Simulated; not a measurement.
Crystal: SnO.

```
Sn O
1.0
     3.81370    0.00000    0.00000
     0.00000    3.81370    0.00000
     0.00000    0.00000    4.88691
Sn O
2 2
Cartesian
  1.9068 0.0000 3.7367
  0.0000 1.9068 1.1503
  0.0000 0.0000 0.0000
  1.9068 1.9068 0.0000
```

The cell is a database's computed one.

A run of the program on this cell left the log below. Logs are shortened: lines on timing, memory, paths and dates and some standing lists are left out, and cuts for length are marked.

```text
Warning: RAYON_NUM_THREADS=2 ignored (pool sized by the plan → 2); use --threads N
Engine: dft, x86_64-unknown-linux-gnu
Pseudopotentials: kind: paw
Pseudopotential: Sn, paw, valence charge 14, recommended cutoff 420 eV (normal), Sn.paw
Pseudopotential: O, paw, valence charge 6, recommended cutoff 420 eV (normal), O.paw
Functional definition: PBE
  parameter kappa = 0.804
  parameter beta = 0.06672455060314922
  exchange = pbe_x(kappa = kappa, mu = beta*pi^2/3)
  correlation = pbe_c(beta = beta)
Crystal: 4 atoms, lattice volume = 71.077 Å³
Basis set: ecut = 420 eV, 1409 PW (Γ), exchange–correlation on 54×54×72 points (8 copies of the dense FFT grid, shifted against one another)
Bands: 24, of which v1, the nominal top of the filled ones, is band 20 counted from 1 (19 counted from 0)
Symmetry: 16 space group operations
Space group: P4/nmm (ITA 129), of the structure as read, at distance tolerance 4.1e-5 Å
k-points: 40 of 294
Non-local potential: Sn, projectors of the file, l = 0: 2, l = 1: 2, l = 2: 2, l = 3: 2
Non-local potential: O, projectors of the file, l = 0: 2, l = 1: 2, l = 2: 1
PAW form: soft (Blöchl's): semilocal exchange-correlation on the pseudo side does not see the compensation charge
PAW one-centre angular grid: Sn, 590 points (default); XC on 64 Gauss nodes
PAW one-centre angular grid: O, 110 points (default); XC on 64 Gauss nodes
Initial density: superposition of atomic densities (neutral atoms: chi_scale 0, normalization atom), corrected by the library's trained network
Initial wavefunctions: pseudopotential atomic-orbital guess
Functional: x = pbe(κ = 0.804, μ = 0.2195149727645171), c = pbe(β = 0.06672455060314922)
SCF iter   1: F=—  HF=-13183.369746 eV  |F-HF|=—  |Δ(HF+E_count)|=         —  Δρ=1.44e-3  dr2=1.09e-3  ethr=1.77e-3  ⟨swp⟩=6.0  Hψ=4409  notcnv=0
preconditioner: auto → Resta (q_TF=auto, 2.479 Å⁻¹)  ε∞=3.4  [insulator: Δε(μ)=0.380 eV  Ē_g=18.100 eV  σ=0.050 eV  W_gap=0.96  n_scr=18 (ndim 8)  ℏωp=27.9 eV  f_vac=0.021  D(μ)=0.02/eV (n_scr^D=0)  ε∞_Penn≈3.4]
[... 134 lines left out ...]
Harris-Foulkes:  -13182.047329 eV  (|F-HF|=3.64e-12)
Internal energy: -13182.042744 eV  (E = F + TS)
E sigma→0 (E₀):  -13182.045036 eV
Entropy (-TS):   -0.004585 eV (-1.146 meV/atom)
Fermi energy:    14.928626 eV
--- Per-component energies (eV) ---
  E_band       = -14.033597
  E_kinetic    = 738.169815
  E_local      = -1836.788466  (includes V_loc(G=0)·N_el)
  E_nonlocal   = 34.311016
  E_hartree    = 1113.480112
  E_xc         = -916.281141
  E_vxc        = -385.801323  (∫ρ·V_xc dr)
  E_paw        = -8595.006463  (= ΣΔE_a)
  E_vpaw       = -790.889778  (= ΣTr[D̂ρ^β])
  E_aug_tail   = 0.004915  (compensation charges beyond the density's cutoff)
  E_ewald      = -3719.932531
  E_smearing   = -0.004585  (= −TS)
  E_closure    = -0.000000  (closes the sum)
  Σ components = -13182.047329   (vs F -13182.047329, Δ=0.00e0)
--- Forces (eV/Å), atoms counted from 1 ---
  atom   1  Sn     0.00000000     0.00000000     0.00061428
  atom   2  Sn     0.00000000     0.00000000    -0.00061428
  atom   3  O      0.00000000     0.00000000     0.00000000
  atom   4  O      0.00000000     0.00000000     0.00000000
  max |Σ_I F_I| component: 0.00e0 eV/Å
--- Stress (GPa, compression-positive) ---
       29.996879       0.000000       0.000000
        0.000000      29.996879       0.000000
        0.000000       0.000000      29.995684
  P = ⅓ Tr σ = 29.9965 GPa (299.965 kbar)
--- Band table (eV; the first three rows and the last of 40) ---
  k-point 0: bands = ["-7.8650", "-7.2400", "-7.2400", "-7.1778", "-7.1634", "-7.1164", "-6.9877", "-6.9392", "-6.9392", "-6.9244", "-6.7839", "-3.0543", "6.2442", "6.7820", "7.4996", "7.4996", "10.7819", "11.3628", "11.3628", "15.2875", "18.7560", "18.7560", "18.8512", "21.1705"]
  k-point 1: bands = ["-7.8320", "-7.2238", "-7.2238", "-7.1765", "-7.1542", "-7.1503", "-6.9891", "-6.9631", "-6.9631", "-6.9336", "-6.7279", "-3.0569", "4.7631", "7.6119", "7.6119", "8.6207", "10.7249", "11.3656", "11.3656", "15.3873", "17.9387", "17.9387", "18.0127", "20.7737"]
  k-point 2: bands = ["-7.7534", "-7.2306", "-7.1773", "-7.1773", "-7.1660", "-7.1331", "-7.0248", "-7.0248", "-6.9979", "-6.9549", "-6.6139", "-3.0621", "3.6051", "7.8549", "7.8549", "10.6169", "10.8234", "11.3630", "11.3630", "15.2141", "16.8144", "16.8144", "16.9444", "19.0802"]
  k-point 39: bands = ["-7.7882", "-7.7828", "-7.1905", "-7.1500", "-7.1130", "-7.0760", "-7.0531", "-7.0420", "-6.9827", "-6.9798", "-4.1583", "-3.9845", "4.9942", "5.2116", "7.1706", "7.6495", "10.9794", "11.2617", "11.8351", "12.0645", "16.8394", "17.0255", "20.3836", "21.6215"]
--- Relaxed structure (8 steps of the walk, 8 accepted, 2 SCFs on fresh bases) ---
  F+E_penalty+E_count = -13182.04732899 eV   max|allowed force component| = 6.143e-4 eV/Å   (the final SCF, on the basis selected at the relaxed cell)
  cell:  # Å, volume = 52.4358 Å³
    - [3.594693987449521, 1.4406803677655724e-33, 0.0]
    - [1.4406803677655724e-33, 3.594693987449521, 0.0]
    - [0.0, 0.0, 4.057924430514966]
  atoms:
    - { symbol: Sn, position: [0.5, 1.4795028334612828e-37, 0.7114534829987637] }
    - { symbol: Sn, position: [-1.0800370684265889e-35, 0.5, 0.28854651700123635] }
    - { symbol: O, position: [2.1156890518493455e-35, -4.931676111536936e-38, -2.044391003725969e-34] }
    - { symbol: O, position: [0.5, 0.5, -1.1576671948809703e-34] }
```

Problem. What input gives this log?

Solution. Relaxation of cell and atoms with PBE, no spin polarisation. The files as run (others can give the same):

input.yaml
```yaml
crystal:
  lattice:
    - [3.81369522, 0.0, 0.0]
    - [0.0, 3.81369522, 0.0]
    - [0.0, 0.0, 4.8869133]
  atoms:
    - { symbol: Sn, position: [0.5, 0.0, 0.76462614] }
    - { symbol: Sn, position: [0.0, 0.5, 0.23537386] }
    - { symbol: O, position: [0.0, 0.0, 0.0] }
    - { symbol: O, position: [0.5, 0.5, 0.0] }
hamiltonian:
  xc: pbe
  pseudopotentials: { kind: paw }
kpoints:
  mp_grid: { grid: [7, 7, 6] }
scf:
  occupations: { method: fermi_dirac, width: 0.05 }
output:
  forces: true
  stress: true
  eigenvalues: true
  write_density: true
  write_potential: true
  elf: true
  volumetric_format: npy
relax:
  f_tol: 0.01
  max_steps: 40
  cell: { stress_tol: 0.05, p_target: 30.0 }
```

Potentials or basis: built-in PAW.
Launch:
```sh
$ dft run input.yaml --threads 2 --pin off --max-ram 5632MiB --backend cpu --events-out ev --progress --plain --runs-dir out
```

Caveat: the volume moved by over 15 %; the plane-wave basis is chosen anew once the cell has moved, so the energies of steps on either side of that aren't comparable; the pressure holds a Pulay correction of +0.7 GPa for the finite cutoff.

Timing: the PBE cell relaxation behind this (4 atoms in its input) needed 23 s of wall time on 2 threads of Intel Xeon Platinum 8259CL (Skylake/Cascade Lake), with a peak memory of 0.46 GiB. The host was shared, and the program was a development build.
